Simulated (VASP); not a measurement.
Input of a VASP 6.6.1 run:

INCAR

```
PREC = Accurate ; ENCUT = 520
EDIFF = 1E-6 ; ISMEAR = 0
SIGMA = 0.05 ; LREAL = False
LASPH = True ; NELM = 80
ALGO = Fast ; ISIF = 2
LWAVE = False ; LCHARG = False
GGA = CA ; NBANDS = 29
```

KPOINTS

```
Automatic mesh
0
Gamma
  6 6 6
```

POSCAR

```
RbCdF3
1.0
    4.4249807300      0.0000000000      0.0000000000
    0.0000000000      4.4249807300      0.0000000000
    0.0000000000      0.0000000000      4.4249807300
Rb Cd F
1 1 3
Direct
    0.0000000000      0.0000000000      0.0000000000
    0.5000000000      0.5000000000      0.5000000000
    0.0000000000      0.5000000000      0.5000000000
    0.5000000000      0.0000000000      0.5000000000
    0.5000000000      0.5000000000      0.0000000000
```

Potentials or basis: VASP PAW LDA potentials, release 64 (Rb_sv, Cd, F).

Command:

```bash
$ cat potpaw_LDA.64/Rb_sv/POTCAR potpaw_LDA.64/Cd/POTCAR potpaw_LDA.64/F/POTCAR > POTCAR
$ mpirun -np 1 vasp_std > vasp.out
```

Task: What does it give for the pressure?

Result: -3.7 GPa.

Task: What does it give for the band gap on the k mesh?

Result: 2.90 eV, indirect (least direct gap 4.44 eV).

A k mesh can miss the band edges. Expect the measured gap to be larger: semilocal functionals such as LDA lack the derivative discontinuity.

Time and hardware: the LDA single point behind this (5 atoms in its input) took 56 s (wall time) on one MPI rank of Intel Xeon Platinum 8375C (Ice Lake). The host was shared with other jobs, which can slow a run.
